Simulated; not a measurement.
## SrC2: the effect of target pressure

The system is SrC2.

```
Sr C
1.0
    -2.05715    2.05715    3.38300
     2.05715   -2.05715    3.38300
     2.05715    2.05715   -3.38300
Sr C
1 2
Direct
  0.00000 0.00000 0.00000
  0.58800 0.58800 0.00000
  0.41200 0.41200 0.00000
```

Alike in all runs:

* Program: an electronic-structure code
* Task: relaxation of cell and atoms
* Functional: PBEsol
* Potentials or basis: built-in PAW
* Cutoff: 420 eV (not typed: the program's choice for these potentials)
* k mesh: 9 × 9 × 9
* Occupations: fermi-dirac, width 0.05 eV
* Spin: no spin polarisation

Each run relaxes the cell or the atoms first.

```tsv
target pressure	relaxed volume (Å³/atom)	gap on the mesh (eV)
0 GPa	18.44	1.48
2 GPa	17.78	1.35
5 GPa	17.01	1.17
10 GPa	16.01	0.91
20 GPa	14.62	0.47
30 GPa	?	?
```

Q: What does the run with target pressure 30 GPa give?

A: Relaxed volume 13.65 Å³/atom; gap on the mesh 0.10 eV.

Worked out: In Murnaghan's law V^(-B') rises as a straight line in P. The other rows fit best with B' = 3.9, V0 = 18.43 Å³/atom and B0 = 53 GPa, which gives 13.68 Å³/atom at 30 GPa, against the run's 13.65. A parabola through the other rows of the gap on the mesh, of slope -0.0232 eV per GPa there, extrapolates to 0.17 eV, against the run's 0.10.

Caveats: odd divisions of the mesh miss points on the zone boundary, where band edges often lie, so the gap on the mesh can be too wide; the plane-wave basis is chosen anew once the cell has moved, so the energies of steps on either side of that aren't comparable; the PAW data sets come from PBE, with cores solved anew for the run's functional, which leaves a small shift of forces and pressure; the volume moved by over 15 % (some runs).

A k mesh can miss the band edges.

Cost: 6 timed runs behind this (PBEsol cell relaxation; inputs of 3 atoms) needed 9.8 to 11 s of wall time each (median 10 s), on 2 threads of Intel Xeon Platinum 8488C (Sapphire Rapids). Launch command: `dft run input.yaml --threads 2 --pin off --max-ram 5632MiB --backend cpu --events-out ev --progress --plain --runs-dir out`. The hosts were shared, so the times are rough. The program was a development build.
